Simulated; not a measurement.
Cell and atoms are relaxed with the symmetry kept. Start:

```cif
data_structure
_symmetry_space_group_name_H-M 'P 1'
_symmetry_Int_Tables_number 1
_cell_length_a 6.4251
_cell_length_b 6.4251
_cell_length_c 6.4251
_cell_angle_alpha 60.000
_cell_angle_beta 60.000
_cell_angle_gamma 60.000
_cell_volume 187.56
loop_
_atom_site_label
_atom_site_type_symbol
_atom_site_fract_x
_atom_site_fract_y
_atom_site_fract_z
_atom_site_occupancy
Rb1 Rb 0.75000 0.75000 0.75000 1
Rb2 Rb 0.25000 0.25000 0.25000 1
Y1 Y 0.50000 0.50000 0.50000 1
Ag1 Ag 0.00000 0.00000 0.00000 1
F1 F 0.73700 0.26300 0.26300 1
F2 F 0.26300 0.26300 0.73700 1
F3 F 0.26300 0.73700 0.73700 1
F4 F 0.26300 0.73700 0.26300 1
F5 F 0.73700 0.26300 0.73700 1
F6 F 0.73700 0.73700 0.26300 1
```

These are results of an electronic-structure code, DFT PBE, scalar-relativistic, plane waves, PAW, not measurements.

Cutoff 420 eV; k points 4×4×4 on the computed 10-atom cell (Γ-centred); Gaussian smearing, width 0.02 eV; no spin polarisation.

Task: What does it relax to?

Result: The volume increases by 1.13 Å³/atom to 19.89 Å³/atom, and the energy falls by 8.6 meV/atom. Final structure:
```cif
data_structure
_symmetry_space_group_name_H-M 'Fm-3m'
_symmetry_Int_Tables_number 225
_cell_length_a 9.2659
_cell_length_b 9.2659
_cell_length_c 9.2659
_cell_angle_alpha 90.000
_cell_angle_beta 90.000
_cell_angle_gamma 90.000
_cell_volume 795.54
loop_
_atom_site_label
_atom_site_type_symbol
_atom_site_symmetry_multiplicity
_atom_site_Wyckoff_symbol
_atom_site_fract_x
_atom_site_fract_y
_atom_site_fract_z
_atom_site_occupancy
Rb1 Rb 8 c 0.25000 0.25000 0.75000 1
Y1 Y 4 b 0.50000 0.00000 0.00000 1
Ag1 Ag 4 a 0.00000 0.00000 0.00000 1
F1 F 24 e 0.26559 0.00000 0.00000 1
```

Cost: 1 run of about 1.6 core-minutes, on AMD EPYC (Zen 3) (shared hosts).